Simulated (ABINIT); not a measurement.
Runs of ABINIT 10.8.3 (patched build) on ScS. Symmetry: Fm-3m, No. 225, cubic system. The conventional cell has a = 5.166 Å, b = 5.166 Å, c = 5.166 Å, α = 90.00°, β = 90.00°, γ = 90.00°. Sc (site symmetry m-3m) has 6 S at 2.58 Å as nearest neighbours. S (site symmetry m-3m) is surrounded by 6 Sc at 2.58 Å. 

```tsv
task	level	potentials or basis	k mesh	cutoff (eV)	dispersion computed by	fine-grid cutoff	most SCF steps	thinning of the exchange mesh (fockdownsampling)	mesh quality	gap on the mesh (eV)	pressure (GPa)	V0 of scaled cells (Å³/atom)	B0 (GPa)
equation of state	RPBE+D3	JTH PAW PBE v2.0	9 × 9 × 9	544	simple-dftd3 1.7.0	1088.46 eV	-	-	not flagged	-	-	17.59	102
single point	LDA	JTH PAW LDA v2.0	4 × 4 × 4	544	-	1088.46 eV	-	-	coarse	none	-4.1	-	-
single point	r2SCAN	JTH PAW PBE v2.0	7 × 7 × 7	653	-	1251.72 eV	-	-	not flagged	none	3.0	-	-
single point	PBE0-1/3	SPMS NC PBE v1.0	6 × 6 × 6	762	-	-	60	2 × 2 × 2	coarse	none	-	-	-
equation of state	BP86+D2	JTH PAW PBE v2.0	9 × 9 × 9	544	-	1088.46 eV	-	-	not flagged	-	-	17.06	(b)
equation of state	HCTH407	JTH PAW PBE v2.0	9 × 9 × 9	544	-	1088.46 eV	-	-	not flagged	-	-	(a)	89
band structure	LDA	PseudoDojo NC SR LDA v0.4 stringent	9 × 9 × 9	1061	-	-	-	-	not flagged	none	-4.4	-	-
```

Alike in all rows: no spin polarisation; cell as given; smearing fermi-dirac 0.05 eV.

Q: Estimate the missing entries.

A: (a) 18.08; (b) 110.

Caveats: some runs use coarse meshes; the PAW data sets were made with another functional, which shifts forces and pressure a little (some runs); pressures at fixed basis lie under the slope of the energies (some runs); exact exchange is summed on a coarse mesh, which widens gaps by tenths of an eV (some runs); the potentials were made for another functional, which shifts forces and pressure (some runs).

A gap of «none» marks a metal or a gap under the smearing width.

Runs at the PBE level aren't shown here.

Wall time of the runs with 2 atoms in the input: LDA single point, 4.7 s on one thread; r2SCAN single point, 53 s on one thread; BP86+D2 equation of state, 95 s on one thread; RPBE+D3 equation of state, 2.6 min on one thread; LDA band structure, 2.7 min on one thread; HCTH407 equation of state, 2.7 min on one thread; PBE0-1/3 single point, 11 min on 4 MPI ranks. They ran on various Arm Neoverse processors. Launch command of the longest: `mpirun --bind-to none -np 4 abinit run.abi > log 2>&1`. Each time covers all that its run computed. The hosts were shared with other jobs, which can slow a run.
